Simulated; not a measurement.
## Structures of RbPbCl₃: which is lowest?

Plane-wave DFT with scalar-relativistic PAW potentials, cutoff 420 eV, Γ-centred meshes chosen by cell and gap, Gaussian smearing with energies taken to zero width. Every cell was relaxed (cell and atoms) in a run of its own, within the symmetry of its start. Functional: PBE+D3(BJ).

Relaxed structures (starts from databases or built by putting these elements on another compound's sites):
A. Cm, 5 atoms in the computed cell, a = 7.984 Å, b = 7.992 Å, c = 5.683 Å, β = 90.2°; sites (symmetry × multiplicity) Rb m × 2, Pb m × 2, Cl 1 × 4 + m × 2; start: database
B. Pm-3m, 5 atoms in the computed cell, a = 5.641 Å; sites (symmetry × multiplicity) Rb m-3m × 1, Pb m-3m × 1, Cl 4/mm.m × 3; start: database

Q: Rank them by energy. Could pressure change the order?

A:
| structure | group | E − E(lowest) (meV/atom) | V (Å³/atom) | gap on mesh (eV) |
| --- | --- | --- | --- | --- |
| A | Cm | 0.0 | 36.26 | 2.37 |
| B | Pm-3m | 5.4 | 35.90 | 2.05 |

A is lowest, 5 meV/atom under B. The two lowest differ in volume by under 3 %, too little for a first-order estimate of what pressure does to that pair (other pairs aren't weighed here); with rigid cells even 3 % in favour of the higher one would need about 1 GPa. Other structures may lie lower than all of these, and vibrations aren't counted.

Spin-orbit coupling is left out, which matters for the bands of heavy elements. For Tl, Pb and Bi spin-orbit coupling shifts energies too.

Run times: of two timed runs behind this (PBE+D3(BJ) cell relaxation; inputs of 5 atoms), the shorter took 88 s of wall time and the longer 6.7 min, on one thread of Arm Neoverse V2 or Intel Xeon at 2.5 GHz (Skylake/Cascade Lake). Launch command: `dft run input.yaml --threads 1 --pin off --max-ram 2560MiB --backend cpu --events-out ev --progress --plain --runs-dir out`. The hosts were shared, so the times are rough. The program was a development build.
